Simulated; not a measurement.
# Straining InP

All numbers below come from DFT PBE, scalar-relativistic, plane waves, PAW. Settings: 420 eV cutoff, 12×12×6 k-mesh, Gaussian smearing of 0.02 eV, no spin polarisation.

Reference structure (relaxed):

```yaml
crystal:
  lattice:
    - [4.20747, 0.00000, 0.00000]
    - [-2.10374, 3.64378, 0.00000]
    - [0.00000, 0.00000, 6.90212]
  atoms:
    - { symbol: In, position: [0.66667, 0.33333, 0.50010] }
    - { symbol: In, position: [0.33333, 0.66667, 0.00010] }
    - { symbol: P, position: [0.66667, 0.33333, 0.87490] }
    - { symbol: P, position: [0.33333, 0.66667, 0.37490] }
```

Deformation: all cell vectors scaled alike, the atoms relaxed, all within the symmetry that the strain leaves. Energies are extrapolated to zero smearing. Gaps are Kohn–Sham gaps over the whole zone.

| strain (%) | ΔE (meV/atom) | a (Å) | b (Å) | c (Å) | gap (eV) |
| --- | --- | --- | --- | --- | --- |
| -4.5 | 105.3 | 4.018 | 4.018 | 6.592 | 1.27 |
| -3.0 | 44.2 | 4.081 | 4.081 | 6.695 | 1.02 |
| -1.5 | 10.4 | 4.144 | 4.144 | 6.799 | 0.76 |
| +0.0 | 0.0 | 4.207 | 4.207 | 6.902 | 0.50 |
| +1.5 | 9.4 | 4.271 | 4.271 | 7.006 | 0.26 |
| +3.0 | 35.6 | 4.334 | 4.334 | 7.109 | 0.03 |
| +4.5 | 75.6 | 4.397 | 4.397 | 7.213 | metal |

**Question.** What stiffness (1/V) d²E/dε² at zero strain does a cubic fit over all points give?

**Answer.** A cubic fit gives (1/V) d²E/dε² = 542 GPa at zero strain (nine times the bulk modulus at fixed shape).

This wurtzite form isn't the usual stable structure of the compound.

Time and hardware: 13 of the runs behind this (inputs of 4 atoms) took 14 to 37 s of wall time each (median 26 s), on one thread of Intel Xeon Platinum 8488C (Sapphire Rapids). Among them: PBE single point, 14 s; PBE relaxation (6 runs), 26 to 37 s each. Each time covers all that its run computed. The hosts were shared, so the times are rough. The program was a development build.
